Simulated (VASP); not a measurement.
Crystal: SiO2.

```
CELL_PARAMETERS angstrom
4.97389 0.00000 0.00000
-2.48694 4.30751 0.00000
0.00000 0.00000 5.47962
ATOMIC_POSITIONS crystal
Si 0.52903 0.52903 0.00000
Si 0.00000 0.47097 0.66667
Si 0.47097 0.00000 0.33333
O 0.26693 0.41408 0.78590
O 0.58592 0.85285 0.11923
O 0.14715 0.73307 0.45256
O 0.41408 0.26693 0.21410
O 0.73307 0.14715 0.54744
O 0.85285 0.58592 0.88077
```

The cell comes from a database or a generator and needn't be the stable form of this composition.

| Property | Result |
| --- | --- |
| Program | VASP 6.6.1 |
| Task | relaxation of cell and atoms |
| Functional | PBE |
| Dispersion | D3(BJ) |
| Potentials or basis | VASP PAW PBE potentials, release 64 (Si, O) |
| Cutoff | 600 eV |
| k mesh | 6 × 6 × 4 |
| Occupations | gaussian, width 0.02 eV |
| Spin | no spin polarisation |

At the start: pressure -1.8 GPa; volume 13.04 Å³/atom.

Q: How do energy, volume and symmetry change on relaxing?

A: Over 16 steps the energy falls by 2.1 meV/atom and the volume is 12.55 Å³/atom (-3.8 %); space group P3_121 (No. 152, to 0.05 Å).

Step by step:
```csv
step,energy change (eV),largest force (eV/Å),pressure (GPa),volume (Å³)
1,0.0000,0.0445,-1.80,117.40
2,0.0023,0.2184,2.21,114.93
3,-0.0067,0.0996,0.01,116.24
4,-0.0090,0.0745,0.01,116.04
5,-0.0111,0.0799,-0.02,115.57
6,-0.0098,0.2167,-0.08,115.35
7,-0.0115,0.0460,-0.04,115.50
8,-0.0124,0.0411,-0.04,115.35
9,-0.0148,0.0400,-0.03,114.92
10,-0.0175,0.0341,-0.04,114.05
11,-0.0178,0.0412,-0.06,113.63
12,-0.0186,0.0914,0.13,113.14
13,-0.0186,0.0814,0.10,113.20
14,-0.0191,0.0435,0.10,113.09
15,-0.0193,0.0261,0.09,112.87
16,-0.0193,0.0059,0.09,112.93
```

Final structure:
```
Si O
1.0
     4.90200    0.00000    0.00000
    -2.45100    4.24525    0.00000
     0.00000    0.00000    5.42690
Si O
3 6
Direct
  0.53464 0.53464 0.00000
  0.00000 0.46536 0.66667
  0.46536 0.00000 0.33333
  0.27521 0.40988 0.77915
  0.59012 0.86533 0.11248
  0.13467 0.72479 0.44582
  0.40988 0.27521 0.22085
  0.72479 0.13467 0.55418
  0.86533 0.59012 0.88752
```

Timing: the PBE+D3(BJ) cell relaxation behind this (9 atoms in its input) took 15 min on one MPI rank of Intel Xeon Platinum 8259CL (Skylake/Cascade Lake). Launch command: `mpirun -np 1 vasp_std > vasp.out`. The host was shared with other jobs.
